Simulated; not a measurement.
# How far is PAW off for ThN?

```
CELL_PARAMETERS angstrom
0.10300 2.62650 2.62650
2.62650 0.10300 2.62650
2.62650 2.62650 0.10300
ATOMIC_POSITIONS crystal
Th 0.50000 0.50000 0.50000
N 0.00000 0.00000 0.00000
```

Atoms are numbered in the order listed.

The cell is COD entry 1538279, as deposited and not checked against the literature; nothing was relaxed. The listed cell was then made from it by scaling, straining or moving an atom.

Spin–orbit coupling is left out, though it moves levels of the heavy atoms by tenths of an eV or more.

Levels of theory: DFT, PBE, PAW with the program's default frozen-core files, scalar-relativistic; DFT, PBE, all-electron PAW with datasets made for the crystal, scalar-relativistic; DFT, PBE, all-electron LAPW, scalar-relativistic.

For PAW: a Γ-centred 10×10×10 k mesh, Fermi–Dirac smearing of 0.03 eV, cutoff 420 eV, no spin polarisation. The crystal-made all-electron datasets (AE datasets) take a cutoff of 320 eV at this cell. LAPW targets a basis error of 0.5 meV/atom. The runs share mesh, smearing and spin set-up. Plane-wave (PAW) pressures include the program's estimate of the Pulay term.

Stress and pressure are positive in compression.

The change that made this cell: equal xy, yz and zx engineering shear strains of +4 %.

Spin–orbit coupling is left out, which moves gradients at and beside heavy atoms by some per cent and at worst by a factor of two.

In a metal, gradients converge slowly with the k mesh: the values move by tens of per cent from one mesh to another, at times in sign, so only the comparison on one mesh counts.

```csv
quantity,PAW,AE datasets,LAPW
pressure (GPa),?,2.42,2.42
stress yz (GPa),-3.00,-3.00,-3.00
stress xz (GPa),-3.00,-3.00,-3.00
stress xy (GPa),-3.00,-3.00,-3.00
field gradient Vzz at Th1 (10²¹ V/m²),?,?,–
```

Q: Give the missing entry: row "pressure (GPa)", column "PAW".

A: 2.33.

Q: Fill in "PAW" for the row "field gradient Vzz at Th1 (10²¹ V/m²)".

A: -14.36.

Q: What belongs in the row "field gradient Vzz at Th1 (10²¹ V/m²)", column "AE datasets"?

A: -14.25.

Time and hardware: 3 timed runs behind this (inputs of 2 atoms) took 5.4 to 36 s of wall time each, on one thread (processor not recorded). The program was a development build.
